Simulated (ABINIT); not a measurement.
# MnIr (P4/mmm) in ABINIT: equation of state

Aim: energy against volume of MnIr in PBEsol, for its equilibrium volume and stiffness.

Program: ABINIT 10.8.3 (patched build). These are calculated values, not measurements. Logs are shortened: lines on timing, memory, paths and dates and some standing lists are left out, and cuts for length are marked. The log counts tension as positive stress, the text compression.

## (1) The structure

The structure is tetragonal, space group P4/mmm (No. 123). The conventional cell has a = 2.726 Å, b = 2.726 Å, c = 3.643 Å, α = 90.00°, β = 90.00°, γ = 90.00°. Ir (site symmetry 4/mmm) is surrounded by 8 Mn at 2.65 Å and 4 Ir at 2.73 Å. Around Mn (site symmetry 4/mmm) lie 8 Ir at 2.65 Å and 4 Mn at 2.73 Å.

## (2) Equation of state, PBEsol, collinear spin, ferromagnetic start

Contents of run.abi:

```
# Datasets: one volume each
ndtset 7
scalecart1 3*0.9795861087
scalecart2 3*0.9864848297
scalecart3 3*0.9932883884
scalecart4 3*1.0000000000
scalecart5 3*1.0066227096
scalecart6 3*1.0131594038
scalecart7 3*1.0196128224

# Pseudopotentials
pp_dirpath "./"
pseudos "Ir.GGA_PBE-JTH.xml, Mn.GGA_PBE-JTH.xml"

# Structure
acell 2.7258966415 2.7258966415 3.643 Angstrom
rprim
     1.0000000000     0.0000000000     0.0000000000
     0.0000000000     1.0000000000     0.0000000000
     0.0000000000     0.0000000000     1.0000000000
ntypat 2
znucl 77 25
natom 2
typat 1 2
xred
     0.0000000000     0.0000000000     0.0000000000
     0.5000000000     0.5000000000     0.5000000000

# Plane-wave basis
ecut 26.0
pawecutdg 48.0
pawxcdev 0

# k points
kptopt 1
ngkpt 10 10 7
nshiftk 1
shiftk 0.0 0.0 0.0

# Exchange and correlation
ixc -116133

# Bands and occupations
nband 21
occopt 3
tsmear 0.00183747

# Spin
nsppol 2
spinat
     0.0000000000     0.0000000000     0.6000000000
     0.0000000000     0.0000000000     4.0000000000

# SCF cycle
nstep 100
tolvrs 1.0e-9

# Output
iomode 3
prtwf 0
prtden 0
prteig 0
prtebands 0
enunit 1
```

Potentials or basis: JTH PAW PBE v2.0.

Launch:

```sh
> mpirun --bind-to none -np 4 abinit run.abi > log 2>&1
```

run.abo:

```text
.Version 10.8.3 of ABINIT
 DATASET    1 : space group P4/m m m (#123); Bravais tP (primitive tetrag.)
================================================================================
 Values of the parameters that define the memory need for DATASET  1.
     intxc =       0    ionmov =       0      iscf =      17    lmnmax =      18
     lnmax =       6     mgfft =      32  mpssoang =       3    mqgrid =    3001
     natom =       2  nloc_mem =       2    nspden =       2   nspinor =       1
    nsppol =       2      nsym =      16    n1xccc =       1    ntypat =       2
    occopt =       3   xclevel =       2
       mpw =        1100          nfft =       18432          nkpt =          84
Pmy_natom=         1
 PAW method is used; the additional fine FFT grid is defined by:
   mgfftf=        45    nfftf =     46080
================================================================================
================================================================================
[... 77 lines left out ...]
================================================================================
 Values of the parameters that define the memory need for DATASET  7.
     intxc =       0    ionmov =       0      iscf =      17    lmnmax =      18
     lnmax =       6     mgfft =      36  mpssoang =       3    mqgrid =    3001
     natom =       2  nloc_mem =       2    nspden =       2   nspinor =       1
    nsppol =       2      nsym =      16    n1xccc =       1    ntypat =       2
    occopt =       3   xclevel =       2
       mpw =        1246          nfft =       26244          nkpt =          84
Pmy_natom=         1
 PAW method is used; the additional fine FFT grid is defined by:
   mgfftf=        45    nfftf =     58320
================================================================================
================================================================================

--------------------------------------------------------------------------------
------------- Echo of variables that govern the present computation ------------
--------------------------------------------------------------------------------
 -outvars: echo values of preprocessed input variables --------
            acell      5.1511981000E+00  5.1511981000E+00  6.8842722767E+00 Bohr
              amu      1.92220000E+02  5.49380500E+01
             ecut      2.60000000E+01 Hartree
           enunit           1
                       outvar_i_n : Printing only first  50 k-points.
              ixc     -116133
           jdtset        1    2    3    4    5    6    7
                       outvar_i_n : Printing only first  50 k-points.
         kptrlatt       10    0    0      0   10    0      0    0    7
          kptrlen1     4.72061624E+01
          kptrlen2     4.75386112E+01
          kptrlen3     4.78664740E+01
          kptrlen4     4.81899059E+01
          kptrlen5     4.85090537E+01
          kptrlen6     4.88240564E+01
          kptrlen7     4.91350460E+01
            natom           2
            nband          21
           ndtset           7
            ngfft1         24      24      32
            ngfft2         24      24      32
            ngfft3         24      24      32
            ngfft4         24      24      32
            ngfft5         24      24      32
            ngfft6         24      24      36
            ngfft7         27      27      36
          ngfftdg1         32      32      45
          ngfftdg2         32      32      45
          ngfftdg3         32      32      45
          ngfftdg4         36      36      45
          ngfftdg5         36      36      45
          ngfftdg6         36      36      45
          ngfftdg7         36      36      45
             nkpt          84
           nspden           2
           nsppol           2
            nstep         100
             nsym          16
           ntypat           2
                       prtocc : prtvol=0, do not print more k-points.
                       1.000000  1.000000  1.000000  1.000000  1.000000  1.000000
                       1.000000  1.000000  1.000000  1.000000  1.000000  1.000000
                       1.000000  1.000000  1.000000  0.000000  0.000000  0.000000
                       0.000000  0.000000  0.000000
                       1.000000  1.000000  1.000000  1.000000  1.000000  1.000000
                       1.000000  1.000000  1.000000  1.000000  1.000000  1.000000
                       1.000000  1.000000  1.000000  0.000000  0.000000  0.000000
                       0.000000  0.000000  0.000000
                       1.000000  1.000000  1.000000  1.000000  1.000000  1.000000
                       1.000000  1.000000  1.000000  1.000000  1.000000  1.000000
                       1.000000  1.000000  1.000000  0.000000  0.000000  0.000000
                       0.000000  0.000000  0.000000
                       1.000000  1.000000  1.000000  1.000000  1.000000  1.000000
                       1.000000  1.000000  1.000000  1.000000  1.000000  1.000000
                       1.000000  1.000000  1.000000  0.000000  0.000000  0.000000
                       0.000000  0.000000  0.000000
                       1.000000  1.000000  1.000000  1.000000  1.000000  1.000000
[... 168 lines left out ...]
                       1.000000  1.000000  1.000000  1.000000  1.000000  1.000000
                       1.000000  1.000000  1.000000  0.000000  0.000000  0.000000
                       0.000000  0.000000  0.000000
                       1.000000  1.000000  1.000000  1.000000  1.000000  1.000000
                       1.000000  1.000000  1.000000  1.000000  1.000000  1.000000
                       1.000000  1.000000  1.000000  0.000000  0.000000  0.000000
                       0.000000  0.000000  0.000000
[... 68 lines left out ...]
                       2.5926564945E+00  2.5926564945E+00  3.4649324064E+00
            xcart6     0.0000000000E+00  0.0000000000E+00  0.0000000000E+00
                       2.6094923979E+00  2.6094923979E+00  3.4874325977E+00
            xcart7     0.0000000000E+00  0.0000000000E+00  0.0000000000E+00
                       2.6261138167E+00  2.6261138167E+00  3.5096461431E+00
             xred      0.0000000000E+00  0.0000000000E+00  0.0000000000E+00
                       5.0000000000E-01  5.0000000000E-01  5.0000000000E-01
            znucl       77.00000   25.00000

================================================================================

 chkinp: Checking input parameters for consistency, jdtset=   1.

 chkinp: Checking input parameters for consistency, jdtset=   2.
[... 36 lines left out ...]
 getcut: wavevector=  0.0000  0.0000  0.0000  ngfft=  32  32  45
         ecut(hartree)=     48.000   => boxcut(ratio)=   2.03336

--- Pseudopotential description ------------------------------------------------
- pspini: atom type   1  psp file is ./Ir.GGA_PBE-JTH.xml
 Pseudopotential format is: paw10
 basis_size (lnmax)=  6 (lmn_size= 18), orbitals=   0   0   1   1   2   2
 Spheres core radius: rc_sph= 2.51065676
 Shapefunction is SIN type: shapef(r)=[sin(pi*r/rshp)/(pi*r/rshp)]**2
 Radius for shape functions =  2.20407242
 Compensation charge density is not taken into account in XC energy/potential

- pspini: atom type   2  psp file is ./Mn.GGA_PBE-JTH.xml
 Pseudopotential format is: paw10
 basis_size (lnmax)=  6 (lmn_size= 18), orbitals=   0   0   1   1   2   2
 Spheres core radius: rc_sph= 2.11191681
 Shapefunction is SIN type: shapef(r)=[sin(pi*r/rshp)/(pi*r/rshp)]**2
 Radius for shape functions =  1.80270168
 Compensation charge density is not taken into account in XC energy/potential

   1.94695453E+03                                ecore*ucvol(ha*bohr**3)
--------------------------------------------------------------------------------

================================================================================

--- !BeginCycle
iteration_state: {dtset: 1, }
solver: {iscf: 17, nstep: 100, nline: 4, wfoptalg: 10, }
tolerances: {tolvrs: 1.00E-09, }
...
[... 982 lines left out ...]
     iter   Etot(hartree)      deltaE(h)  residm     nres2   difmagsph maxmagsph
 ETOT  1  -175.68539244819    -1.757E+02 4.576E+01 2.889E+02 1.316E+00 1.316E+00
 ETOT  2  -184.24690018163    -8.562E+00 3.686E-01 1.422E+03 1.227E+00 1.852E-01
 ETOT  3  -181.84750353316     2.399E+00 5.420E-01 2.105E+01 1.522E+00 1.611E+00
 ETOT  4  -181.89864297080    -5.114E-02 1.180E+00 7.850E+01 1.156E-01 1.726E+00
 ETOT  5  -181.87046119574     2.818E-02 3.055E-01 8.805E+00 1.791E-01 1.906E+00
 ETOT  6  -181.86604097796     4.420E-03 4.212E-01 5.298E-01 3.778E-02 1.908E+00
 ETOT  7  -181.86598487889     5.610E-05 9.624E-02 3.495E-02 4.055E-02 1.948E+00
 ETOT  8  -181.86620928292    -2.244E-04 2.932E-02 1.828E-01 4.472E-02 1.993E+00
 ETOT  9  -181.86615338131     5.590E-05 4.403E-03 6.510E-03 2.786E-02 2.021E+00
 ETOT 10  -181.86627042223    -1.170E-04 1.720E-03 1.697E-01 4.161E-02 2.062E+00
[... 80 further cycles ...]
 ETOT 91  -181.86612698199     2.437E-05 3.885E-06 3.723E-03 4.383E-02 1.970E+00
 ETOT 92  -181.86612589990     1.082E-06 2.017E-07 3.814E-03 2.718E-03 1.967E+00
 ETOT 93  -181.86617261022    -4.671E-05 1.048E-05 6.400E-03 7.998E-02 2.047E+00
 ETOT 94  -181.86615253440     2.008E-05 1.884E-06 4.740E-03 3.309E-02 2.014E+00
 ETOT 95  -181.86594760183     2.049E-04 1.415E-04 1.743E-02 2.454E-01 1.769E+00
 ETOT 96  -181.86613552134    -1.879E-04 1.320E-04 4.205E-03 2.228E-01 1.991E+00
 ETOT 97  -181.86625313941    -1.176E-04 3.248E-05 1.399E-02 1.618E-01 2.153E+00
 ETOT 98  -181.86656343596    -3.103E-04 6.646E-05 4.531E-02 2.371E-01 2.390E+00
 ETOT 99  -181.86666433456    -1.009E-04 1.912E-05 4.624E-02 4.999E-02 2.440E+00
 ETOT  100  -181.86632682698     3.375E-04 7.728E-05 2.385E-02 2.139E-01 2.226E+00

 Cartesian components of stress tensor (hartree/bohr^3)
  sigma(1 1)=  8.97483616E-04  sigma(3 2)=  0.00000000E+00
  sigma(2 2)=  8.97483616E-04  sigma(3 1)=  0.00000000E+00
  sigma(3 3)=  7.87959610E-04  sigma(2 1)=  0.00000000E+00

 scprqt:  WARNING -
  nstep=  100 was not enough SCF cycles to converge;
  density residual=  2.385E-02 exceeds tolvrs=  1.000E-09

--- !ResultsGS
iteration_state: {dtset: 6, }
comment   : Summary of ground state results
lattice_vectors:
- [  5.2189848,   0.0000000,   0.0000000, ]
- [  0.0000000,   5.2189848,   0.0000000, ]
- [  0.0000000,   0.0000000,   6.9748652, ]
lattice_lengths: [   5.21898,    5.21898,    6.97487, ]
lattice_angles: [ 90.000,  90.000,  90.000, ] # degrees, (23, 13, 12)
lattice_volume:   1.8998000E+02
convergence: {deltae:  3.375E-04, res2:  2.385E-02, residm:  7.728E-05, diffor: null, }
etotal    :  -1.81866327E+02
entropy   :   0.00000000E+00
fermie    :   4.02941599E-01
cartesian_stress_tensor: # hartree/bohr^3
- [  8.97483616E-04,   0.00000000E+00,   0.00000000E+00, ]
[... 342 lines left out ...]
-Cartesian components of stress tensor (GPa)         [Pressure= -1.8311E+01 GPa]
- sigma(1 1)=  1.63114601E+01  sigma(3 2)=  0.00000000E+00
- sigma(2 2)=  1.63114601E+01  sigma(3 1)=  0.00000000E+00
- sigma(3 3)=  2.23090589E+01  sigma(2 1)=  0.00000000E+00

== END DATASET(S) ==============================================================
================================================================================

 -outvars: echo values of variables after computation  --------
            acell      5.1511981000E+00  5.1511981000E+00  6.8842722767E+00 Bohr
           etotal1    -1.8187654270E+02
           etotal2    -1.8187550317E+02
           etotal3    -1.8187388428E+02
           etotal4    -1.8187172794E+02
           etotal5    -1.8186909386E+02
           etotal6    -1.8186632683E+02
           etotal7    -1.8186520898E+02
            fcart1    -0.0000000000E+00 -0.0000000000E+00 -0.0000000000E+00
                      -0.0000000000E+00 -0.0000000000E+00 -0.0000000000E+00
            fcart2    -0.0000000000E+00 -0.0000000000E+00 -0.0000000000E+00
                      -0.0000000000E+00 -0.0000000000E+00 -0.0000000000E+00
            fcart3    -0.0000000000E+00 -0.0000000000E+00 -0.0000000000E+00
                      -0.0000000000E+00 -0.0000000000E+00 -0.0000000000E+00
            fcart4    -0.0000000000E+00 -0.0000000000E+00 -0.0000000000E+00
                      -0.0000000000E+00 -0.0000000000E+00 -0.0000000000E+00
            fcart5    -0.0000000000E+00 -0.0000000000E+00 -0.0000000000E+00
                      -0.0000000000E+00 -0.0000000000E+00 -0.0000000000E+00
[... 38 lines left out ...]
                       0.0000000000E+00  0.0000000000E+00  0.0000000000E+00
           xangst1     0.0000000000E+00  0.0000000000E+00  0.0000000000E+00
                       1.3351252419E+00  1.3351252419E+00  1.7843160970E+00
           xangst2     0.0000000000E+00  0.0000000000E+00  0.0000000000E+00
                       1.3445278421E+00  1.3445278421E+00  1.7968821173E+00
           xangst3     0.0000000000E+00  0.0000000000E+00  0.0000000000E+00
                       1.3538007410E+00  1.3538007410E+00  1.8092747995E+00
           xangst4     0.0000000000E+00  0.0000000000E+00  0.0000000000E+00
                       1.3629483207E+00  1.3629483207E+00  1.8215000000E+00
           xangst5     0.0000000000E+00  0.0000000000E+00  0.0000000000E+00
                       1.3719747317E+00  1.3719747317E+00  1.8335632655E+00
           xangst6     0.0000000000E+00  0.0000000000E+00  0.0000000000E+00
                       1.3808839081E+00  1.3808839081E+00  1.8454698540E+00
           xangst7     0.0000000000E+00  0.0000000000E+00  0.0000000000E+00
                       1.3896795841E+00  1.3896795841E+00  1.8572247560E+00
             xred      0.0000000000E+00  0.0000000000E+00  0.0000000000E+00
                       5.0000000000E-01  5.0000000000E-01  5.0000000000E-01
 Calculation completed.
```

It took 16 min on 4 MPI ranks of AMD EPYC 7R43 (Zen 3), shared host; peak memory 0.76 GiB.

Results:

```yaml
Equilibrium_volume: outside the volumes run
```

Energy against volume, from the lowest point:
| volume (Å³/atom) | energy (meV/atom) |
| --- | --- |
| 12.723 | 0.00 |
| 12.993 | 14.14 |
| 13.264 | 36.17 |
| 13.535 | 65.51 |
| 13.805 | 101.35 |
| 14.076 | 138.99 |
| 14.347 | 154.20 |

Caveat: the PAW data sets were made with another functional, which shifts forces and pressure a little.
